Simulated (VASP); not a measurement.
# AlAs: convergence, mode Grüneisen parameters at the zone centre

AlAs, F-43m (no. 216), 2 atoms in the cell. LDA, mode Grueneisen parameters; PAW potentials As, Al (LDA set). VASP 6.6.1.

Wanted: mode Grüneisen parameters within 0.05.

Geometry: relaxed with this functional.

The series start from Volume step (share): 0.01; Plane-wave cutoff (eV): 310; k mesh: 6x6x6; SCF threshold (eV): 1e-7; Precision mode: Accurate. Each series keeps the choices made before it, and each single choice may use up half of a tolerance. Times cover all steps of a run.

## Volume step (share)

| Volume step (share) | Mode Grüneisen parameters, largest deviation | Time (s) |
|---|---|---|
| 0.01 | 0.000 | 31 |
| 0.003 | 0.001 | 27 |
| 0.03 | 0.000 | 26 |
| 0.06 | 0.001 | 27 |

Chosen: 0.01; no other choice that stays within half of the tolerance saves 30 % of the time.

## Plane-wave cutoff (eV)

| Plane-wave cutoff (eV) | Mode Grüneisen parameters, largest deviation | Time (s) |
|---|---|---|
| 240 | 0.013 | 22 |
| 280 | 0.002 | 28 |
| 310 | 0.002 | 31 |
| 360 | 0.002 | 52 |
| 430 (reference) | 0.000 | 55 |

Chosen: 240, the loosest value from which every tighter one stays within half of the tolerance.

## k mesh

| k mesh | Mode Grüneisen parameters, largest deviation | Time (s) |
|---|---|---|
| 4x4x4 | 0.010 | 17 |
| 6x6x6 | 0.005 | 22 |
| 8x8x8 | 0.001 | 36 |
| 10x10x10 (reference) | 0.000 | 54 |

Chosen: 4x4x4.

## SCF threshold (eV)

| SCF threshold (eV) | Mode Grüneisen parameters, largest deviation | Time (s) |
|---|---|---|
| 0.0001 | 0.003 | 9.9 |
| 1e-5 | 0.001 | 10 |
| 1e-6 | 0.001 | 12 |
| 1e-7 | 0.000 | 17 |
| 1e-8 (reference) | 0.000 | 15 |

Chosen: 0.0001.

## Precision mode

| Precision mode | Mode Grüneisen parameters, largest deviation | Time (s) |
|---|---|---|
| Accurate | 0.000 | 9.9 |
| Normal | 0.003 | 7.4 |
| Single | 0.038 | 8.6 |

Chosen: Accurate.

## All choices together

| Input | Mode Grüneisen parameters, largest deviation | Time (s) |
|---|---|---|
| program defaults, k mesh 4x4x4 (naive) | 0.020 | 5.8 |
| chosen settings | 0.022 | 9.9 |
| reference settings throughout | 0.000 | 168 |

The tolerance is met.

Values of the reference run: Mode Grüneisen parameters: 1.166, 1.166, 1.166.

## The input

INCAR:
```
SYSTEM = AlAs
PREC = Accurate ; ENCUT = 240
EDIFF = 1E-4 ; ISMEAR = 0
SIGMA = 0.02 ; LREAL = .False.
LASPH = .True. ; ALGO = Normal
NELM = 120 ; LWAVE = .False.
LCHARG = .False. ; GGA = CA
KPAR = 2 ; IBRION = 6
NFREE = 2 ; POTIM = 0.015
NSW = 1 ; ISIF = 2
```

KPOINTS:
```
Automatic mesh
0
Gamma
  4 4 4
  0 0 0
```

POSCAR.step1:
```
AlAs
 1.0000000000000000
     0.0000000000000000    2.8093254708450939    2.8093254708450939
     2.8093254708450939    0.0000000000000000    2.8093254708450939
     2.8093254708450939    2.8093254708450939    0.0000000000000000
 As  Al
   1   1
Direct
  0.7500000000000000  0.7500000000000000  0.7500000000000000
  0.0000000000000000  0.0000000000000000 -0.0000000000000000
```

POSCAR.step2:
```
AlAs
 1.0000000000000000
     0.0000000000000000    2.8187528081803155    2.8187528081803155
     2.8187528081803155    0.0000000000000000    2.8187528081803155
     2.8187528081803155    2.8187528081803155    0.0000000000000000
 As  Al
   1   1
Direct
  0.7500000000000000  0.7500000000000000  0.7500000000000000
  0.0000000000000000  0.0000000000000000 -0.0000000000000000
```

POSCAR.step3:
```
AlAs
 1.0000000000000000
     0.0000000000000000    2.8281175042441506    2.8281175042441506
     2.8281175042441506    0.0000000000000000    2.8281175042441506
     2.8281175042441506    2.8281175042441506    0.0000000000000000
 As  Al
   1   1
Direct
  0.7500000000000000  0.7500000000000000  0.7500000000000000
  0.0000000000000000  0.0000000000000000 -0.0000000000000000
```

Commands (each step's output is kept before the next begins):
```
cat potpaw_LDA.64/As/POTCAR potpaw_LDA.64/Al/POTCAR > POTCAR
cp POSCAR.step1 POSCAR
mpirun -np 2 vasp_std > vasp.out
rm WAVECAR CHG
cp POSCAR.step2 POSCAR
mpirun -np 2 vasp_std > vasp.out
rm WAVECAR CHG
cp POSCAR.step3 POSCAR
mpirun -np 2 vasp_std > vasp.out
```

The naive input happens to agree within the tolerance here, in 5.8 s.

Limits: the long-range field of polar modes isn't in these frequencies, so the longitudinal modes come out as transverse ones; differences of forces, stresses or dipoles magnify SCF noise, so a threshold of 1e-7 eV is safer than a looser one that happens to pass; the cell was relaxed beforehand at a higher cutoff and on a dense mesh; whether these settings would do for relaxing it wasn't tried.

The chosen input took VASP 6.6.1 9.9 s on 2 cores (Intel Xeon 6975P-C (Granite Rapids)), a shared host.
